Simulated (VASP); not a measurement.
# BaO2 (I4/mmm) in VASP: single point with PBE

Aim: the single point of BaO2 with PBE.

Program: VASP 6.6.1. These are calculated values, not measurements. Logs are shortened: lines on timing, memory, paths and dates and some standing lists are left out, and cuts for length are marked.

### Step 1. The crystal as given

The structure is tetragonal, space group I4/mmm (No. 139). Conventional cell: a = 3.838 Å, b = 3.838 Å, c = 6.898 Å, α = 90.00°, β = 90.00°, γ = 90.00°. Around Ba (site symmetry 4/mmm) lie 10 O at 2.70 to 2.81 Å. O (site symmetry 4mm) has 1 O at 1.49 Å as nearest neighbours.

The cell is a database's computed one.

### Step 2. Single point, PBE

INCAR reads:

```
  PREC = Accurate
  ENCUT = 520
  EDIFF = 1E-6
  ISMEAR = 0
  SIGMA = 0.1
  LREAL = False
  LASPH = True
  NELM = 100
  ALGO = Normal
  ISIF = 2
  LWAVE = False
  LCHARG = True
  GGA = PE
  LELF = True
  LVHAR = True
  NBANDS = 18
```

KPOINTS reads:

```
Automatic mesh
0
Gamma
  6 6 6
```

POSCAR reads:

```
BaO2
1.0
   -1.9190070000      1.9190070000      3.4491000000
    1.9190070000     -1.9190070000      3.4491000000
    1.9190070000      1.9190070000     -3.4491000000
Ba O
1 2
Direct
    0.0000000000      0.0000000000      0.0000000000
    0.3916640000      0.3916640000      0.0000000000
    0.6083360000      0.6083360000      0.0000000000
```

Potentials or basis: VASP PAW PBE potentials, release 64 (Ba_sv, O).

On the command line:

```bash
> cat potpaw_PBE.64/Ba_sv/POTCAR potpaw_PBE.64/O/POTCAR > POTCAR
> mpirun -np 1 vasp_std > vasp.out
```

OUTCAR:

```text
PREC = Accurate
   ENCUT = 520
   EDIFF = 1E-6
   ISMEAR = 0
   LREAL = False
   LASPH = True
   NELM = 100
   ISIF = 2
   GGA = PE

 ion  position               nearest neighbor table
   1  0.000  0.000  0.000-   2 2.70   3 2.70   3 2.81   2 2.81   3 2.81   3 2.81   3 2.81   2 2.81
                             2 2.81   2 2.81
   2  0.392  0.392  0.000-   3 1.49   1 2.70   1 2.81   1 2.81   1 2.81   1 2.81
   3  0.608  0.608  0.000-   2 1.49   1 2.70   1 2.81   1 2.81   1 2.81   1 2.81

  LATTYP: Found a body centered tetragonal cell.
 ALAT       =     3.8380140000
 C/A-ratio  =     1.7973358096

  Lattice vectors:

 A1 = (  -1.9190070000,   1.9190070000,   3.4491000000)
 A2 = (   1.9190070000,  -1.9190070000,   3.4491000000)
 A3 = (   1.9190070000,   1.9190070000,  -3.4491000000)

Analysis of symmetry for initial positions (statically):
=====================================================================
 Subroutine PRICEL returns:
 Original cell was already a primitive cell.

 Routine SETGRP: Setting up the symmetry group for a
 body centered tetragonal supercell.

 Subroutine GETGRP returns: Found 16 space group operations
 (whereof 16 operations were pure point group operations)
 out of a pool of 16 trial point group operations.

The static configuration has the point symmetry D_4h.

Analysis of symmetry for dynamics (positions and initial velocities):
=====================================================================
 Subroutine PRICEL returns:
 Original cell was already a primitive cell.

 Routine SETGRP: Setting up the symmetry group for a
 body centered tetragonal supercell.

 Subroutine GETGRP returns: Found 16 space group operations
 (whereof 16 operations were pure point group operations)
 out of a pool of 16 trial point group operations.

The dynamic configuration has the point symmetry D_4h.

 Subroutine INISYM returns: Found 16 space group operations
 (whereof 16 operations are pure point group operations),
 and found     1 'primitive' translations

----------------------------------------------------------------------------------------

                                     Primitive cell

  volume of cell :      50.8065

  direct lattice vectors                    reciprocal lattice vectors
    -1.919007000  1.919007000  3.449100000     0.000000000  0.260551421  0.144965353
     1.919007000 -1.919007000  3.449100000     0.260551421  0.000000000  0.144965353
     1.919007000  1.919007000 -3.449100000     0.260551421  0.260551421  0.000000000

  length of vectors
     4.388788733  4.388788733  4.388788733     0.298164378  0.298164378  0.368475353

  position of ions in fractional coordinates (direct lattice)
     0.000000000  0.000000000  0.000000000
     0.391664000  0.391664000  0.000000000
     0.608336000  0.608336000  0.000000000

  ion indices of the primitive-cell ions
   primitive index   ion index
                 1           1
                 2           2
                 3           3

----------------------------------------------------------------------------------------

 KPOINTS: Automatic mesh

Automatic generation of k-mesh.
 Grid dimensions read from file:
 generate k-points for:    6    6    6

 Generating k-lattice:

  Cartesian coordinates                     Fractional coordinates (reciprocal lattice)
     0.000000000  0.043425237  0.024160892     0.166666667  0.000000000  0.000000000
     0.043425237  0.000000000  0.024160892     0.000000000  0.166666667  0.000000000
     0.043425237  0.043425237  0.000000000     0.000000000  0.000000000  0.166666667

  Length of vectors
     0.049694063  0.049694063  0.061412559

  Shift w.r.t. Gamma in fractional coordinates (k-lattice)
     0.000000000  0.000000000  0.000000000

 Subroutine IBZKPT returns following result:
 ===========================================

 Found     30 irreducible k-points:

 Following reciprocal coordinates:
            Coordinates               Weight
  0.000000  0.000000  0.000000      1.000000
  0.166667  0.000000  0.000000      8.000000
  0.333333  0.000000 -0.000000      8.000000
  0.500000  0.000000  0.000000      4.000000
  0.166667  0.166667  0.000000      8.000000
  0.333333  0.166667  0.000000     16.000000
[... 16 lines left out ...]
 -0.333333 -0.333333  0.166667      8.000000
 -0.166667 -0.333333  0.166667      8.000000
 [... further k-points ...]
   k-points           NKPTS =     30   k-points in BZ     NKDIM =     30   number of bands    NBANDS=     18
   number of dos      NEDOS =    301   number of ions     NIONS =      3
   total plane-waves  NPLWV =  46656
   dimension x,y,z NGX =    36 NGY =   36 NGZ =   36
   dimension x,y,z NGXF=    72 NGYF=   72 NGZF=   72
   ions per type =               1   2
   NGX,Y,Z   is equivalent  to a cutoff of  13.64, 13.64, 13.64 a.u.
   NGXF,Y,Z  is equivalent  to a cutoff of  27.27, 27.27, 27.27 a.u.
 SYSTEM =  unknown system
   PREC   = accura    normal or accurate (medium, high low for compatibility)
   ISTART =      0    job   : 0-new  1-cont  2-samecut
   ICHARG =      2    charge: 1-file 2-atom 10-const
   ISPIN  =      1    spin polarized calculation?
   LNONCOLLINEAR =      F non collinear calculations
   LSORBIT =      F    spin-orbit coupling
   LASPH  =      T    aspherical Exc in radial PAW
   ENCUT  =  520.0 eV  38.22 Ry    6.18 a.u.   8.16  8.16  8.16*2*pi/ulx,y,z
   NELM   =    100;   NELMIN=  2; NELMDL= -5     # of ELM steps
   EDIFF  = 0.1E-05   stopping-criterion for ELM
   LREAL  =      F    real-space projection
   EDIFFG = 0.1E-04   stopping-criterion for IOM
   NSW    =      0    number of steps for IOM
   IBRION =     -1    ionic relax: 0-MD 1-quasi-New 2-CG
   NFREE  =      0    steps in history (QN), initial steepest desc. (CG)
   ISIF   =      2    stress and relaxation
   ISYM   =      2    0-nonsym 1-usesym 2-fastsym
   POTIM  = 0.5000    time-step for ionic-motion
   TEBEG  =    0.0;   TEEND  =   0.0 temperature during run
   PSTRESS=    0.0 pullay stress
   NELECT =      22.0000    total number of electrons
   NUPDOWN=      -1.0000    fix difference up-down
   EMIN   =  10.00;   EMAX   =-10.00  energy-range for DOS
   EFERMI =   0.00;   METHOD = LEGACY
   ISMEAR =     0;   SIGMA  =   0.10  broadening in eV -4-tet -1-fermi 0-gaus
   EFERMI_NEDOS =   21; number of points for ismear=-14 and -15
   IALGO  =     38    algorithm
   IMIX   =      4    mixing-type and parameters
     AMIX     =   0.40;   BMIX     =  1.00
     AMIX_MAG =   1.60;   BMIX_MAG =  1.00
  volume/ion in A,a.u.               =      16.94       114.29
  Fermi-wavevector in a.u.,A,eV,Ry     =   1.238538  2.340498 20.871024  1.533977
  Thomas-Fermi vector in A             =   2.373059
   LORBIT       =      0    0 simple, 1 ext, 2 COOP (PROOUT), +10 PAW based schemes
   GGA     = PE    functional components
   LHFCALC =     F    Hartree Fock is set to
   AEXX    =    0.0000 exact exchange contribution
   IVDW    =     0    specifies the selected vdW correction
   LEPSILON=     F    determine dielectric tensor
   LRPA    =     F    only Hartree local field effects (RPA)
 non-spin polarized calculation
 Gauss-broadening in eV      SIGMA  =   0.10
  energy-cutoff  :      520.00
  volume of cell :       50.81
 maximum number of plane-waves:      1377
 NGX is ok and might be reduce to    36
   NGX = 17   NGY = 17   NGZ = 17

 number of electron      22.0000000 magnetization

 Free energy of the ion-electron system (eV)
  ---------------------------------------------------
  ext. energy  EPLUGINS =         0.00000000
  ---------------------------------------------------
  free energy    TOTEN  =       -17.36656933 eV

  energy without entropy =      -17.36656933  energy(sigma->0) =      -17.36656933

 E-fermi :   2.7392     XC(G=0):  -9.8094

 val. band max:        2.3216938888   @ k =   0.5000   0.5000   0.5000
 cond. band min:       4.5370901828   @ k =   0.5000   0.5000   0.5000
 fundamental gap:      2.2153962939
 Fermi energy:         2.7391607633

 k-point     1 :       0.0000    0.0000    0.0000
  band No.  band energies     occupation
      1     -24.0679      2.00000
      2     -18.1955      2.00000
      3     -12.0122      2.00000
      4      -8.8446      2.00000
      5      -8.8081      2.00000
      6      -8.8081      2.00000
[... 10 lines left out ...]
     17       9.9649      0.00000
     18       9.9649      0.00000

 k-point     2 :       0.1667    0.0000    0.0000
  band No.  band energies     occupation
      1     -24.0110      2.00000
      2     -18.2787      2.00000
      3     -12.0549      2.00000
      4      -8.9562      2.00000
      5      -8.8789      2.00000
      6      -8.7677      2.00000
[... 10 lines left out ...]
     17       9.9688      0.00000
     18      10.0066      0.00000

 k-point     3 :       0.3333    0.0000   -0.0000
  band No.  band energies     occupation
      1     -23.8918      2.00000
      2     -18.4514      2.00000
      3     -12.1396      2.00000
      4      -9.1564      2.00000
      5      -9.0081      2.00000
      6      -8.6815      2.00000
[... 10 lines left out ...]
     17      11.0620      0.00000
     18      11.2089      0.00000

 k-point     4 :       0.5000    0.0000    0.0000
  band No.  band energies     occupation
      1     -23.8293      2.00000
      2     -18.5411      2.00000
      3     -12.1816      2.00000
      4      -9.2474      2.00000
      5      -9.0671      2.00000
      6      -8.6355      2.00000
[... 375 lines left out ...]
      4      -9.0767      2.00000
      5      -8.9257      2.00000
      6      -8.7422      2.00000
[... 10 lines left out ...]
     17      11.2286      0.00000
     18      12.6978      0.00000

 k-point    23 :      -0.3333   -0.3333    0.1667
  band No.  band energies     occupation
      1     -23.8882      2.00000
      2     -18.3841      2.00000
      3     -12.5796      2.00000
      4      -9.2301      2.00000
      5      -8.8141      2.00000
      6      -8.7700      2.00000
[... 10 lines left out ...]
     17      10.8100      0.00000
     18      12.4488      0.00000

 k-point    24 :      -0.1667   -0.3333    0.1667
  band No.  band energies     occupation
      1     -23.9529      2.00000
      2     -18.3296      2.00000
      3     -12.3339      2.00000
      4      -9.0556      2.00000
      5      -8.9639      2.00000
      6      -8.8546      2.00000
[... 10 lines left out ...]
     17      10.2398      0.00000
     18      11.5510      0.00000

 [... further k-points ...]
[... 5 lines left out ...]
  --------------------------------------------------------------------------------------
  -------------------------------------------------------------------------------------
  Total        0.5453152      0.5453152      0.7506893      0.0000000     -0.0000000      0.0000000
  in kB       17.1964683     17.1964683     23.6729258      0.0000000     -0.0000000      0.0000000
  external PRESSURE =      19.3552875 kB  Pullay stress =       0.0000000 kB

 VOLUME and BASIS-vectors are now :
 -----------------------------------------------------------------------------
  energy-cutoff  :      520.00
  volume of cell :       50.81
      direct lattice vectors                 reciprocal lattice vectors
    -1.919007000  1.919007000  3.449100000     0.000000000  0.260551421  0.144965353
     1.919007000 -1.919007000  3.449100000     0.260551421  0.000000000  0.144965353
     1.919007000  1.919007000 -3.449100000     0.260551421  0.260551421  0.000000000

 POSITION                                       TOTAL-FORCE (eV/Angst)
 -----------------------------------------------------------------------------------
      0.00000      0.00000      0.00000        -0.000000     -0.000000     -0.000000
      0.00000      0.00000      2.70178        -0.000000     -0.000000     -0.117564
      0.00000      0.00000      4.19642         0.000000      0.000000      0.117564
 -----------------------------------------------------------------------------------
    total drift:                               -0.000000     -0.000000      0.000000

  FREE ENERGIE OF THE ION-ELECTRON SYSTEM (eV)
  ---------------------------------------------------
  free  energy   TOTEN  =       -17.3665693270 eV

  energy  without entropy=      -17.3665693270  energy(sigma->0) =      -17.36656933
```

Wall time 42 s (1 thread of Intel Xeon Platinum 8259CL at 2.50GHz (Skylake/Cascade Lake), shared host); peak memory 0.21 GiB.

What came out:

| Item | Value |
| --- | --- |
| Free energy | -17.3666 eV |
| Pressure | 1.9 GPa |
| Largest force | 0.118 eV/Å |
| Band gap on the k mesh | 2.22 eV, direct |

Forces on the atoms (eV/Å):
```
Ba   0.000  0.000  0.000
O    0.000  0.000 -0.118
O    0.000  0.000  0.118
```

Stress tensor (GPa, compression positive):
```
1.72 0.00 0.00
0.00 1.72 0.00
0.00 0.00 2.37
```

Levels at points of the mesh, in eV from the valence-band top:
| k point | band 8 | band 9 | band 10 | band 11 | band 12 | band 13 | band 14 | band 15 |
| --- | --- | --- | --- | --- | --- | --- | --- | --- |
| (0.00, 0.00, 0.00) | -3.40 | -3.40 | -1.09 | -1.09 | 3.30 | 4.54 | 4.96 | 6.96 |
| (0.50, 0.00, 0.00) | -4.61 | -4.44 | -0.43 | -0.30 | 3.00 | 4.92 | 5.89 | 7.03 |
| (0.50, 0.50, 0.00) | -3.21 | -3.09 | -2.16 | -0.25 | 4.68 | 6.19 | 6.42 | 7.74 |
| (0.50, 0.50, 0.50) | -3.42 | -3.42 | 0.00 | 0.00 | 2.22 | 4.15 | 5.75 | 7.82 |

Caveat: spin-orbit coupling is left out, which moves the levels of the heavy elements.
